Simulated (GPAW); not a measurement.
The system is NiO2.

```
CELL_PARAMETERS angstrom
2.79878 0.00000 0.00000
-1.39939 2.42382 0.00000
0.00000 0.00000 4.61827
ATOMIC_POSITIONS crystal
Ni 0.00000 0.00000 0.50000
O 0.33333 0.66667 0.29396
O 0.66667 0.33333 0.70604
```

The cell comes from a database or a generator and needn't be the stable form of this composition.

```yaml
Program: GPAW 26.7.0
Task: single point
Functional: PBE
Potentials_or_basis: GPAW PAW data sets (gpaw-data 1.2.1)
Cutoff: 800 eV
Basis: pw
k_mesh: 11 × 11 × 6
Occupations: fermi-dirac, width 0.05 eV
Spin: collinear spin, ferromagnetic start
Starting_moments: "[1.0, 0.0, 0.0] μB"
```

On this cell: pressure 6.9 GPa; largest force 0.260 eV/Å; net moment 0.00 μB per cell; band gap on the k mesh 0.99 eV, indirect (least direct gap 1.25 eV).

The same run follows on a disturbed copy (atoms moved at random, drawn with an rms of 0.05 Å):

```
Ni O
1.0
     2.79878    0.00000    0.00000
    -1.39939    2.42382    0.00000
     0.00000    0.00000    4.61827
Ni O
1 2
Direct
  0.02051 0.02533 0.49286
  0.32709 0.67812 0.29194
  0.68161 0.33238 0.71194
```

Task: What changes?

Result: The energy moves by +26.4 meV/atom; pressure 5.3 GPa; largest force 1.788 eV/Å; net moment 0.00 μB per cell; band gap on the k mesh 0.88 eV, indirect (least direct gap 1.15 eV).

Forces on the atoms (eV/Å):
```
Ni  -0.463 -1.110  1.323
O    0.772  0.420 -0.676
O   -0.309  0.690 -0.647
```

Stress tensor (GPa, compression positive):
```
 7.42 -2.17 -5.20
-2.17  6.80  1.56
-5.20  1.56  1.63
```

Caveats: the stock nickel data set gives pressures a few GPa off other programs; the run has no moments, though such compounds are often magnetic; a magnetic state may lie lower; an odd mesh through Γ misses points on the zone boundary, where band edges often lie.

Time and hardware: of two timed runs behind this (PBE single point; inputs of 3 atoms), the shorter took 2.2 min of wall time and the longer 8.2 min, on one thread of Arm Neoverse V1 or Intel Xeon Platinum 8375C (Ice Lake). The hosts were shared with other jobs, which can slow a run.
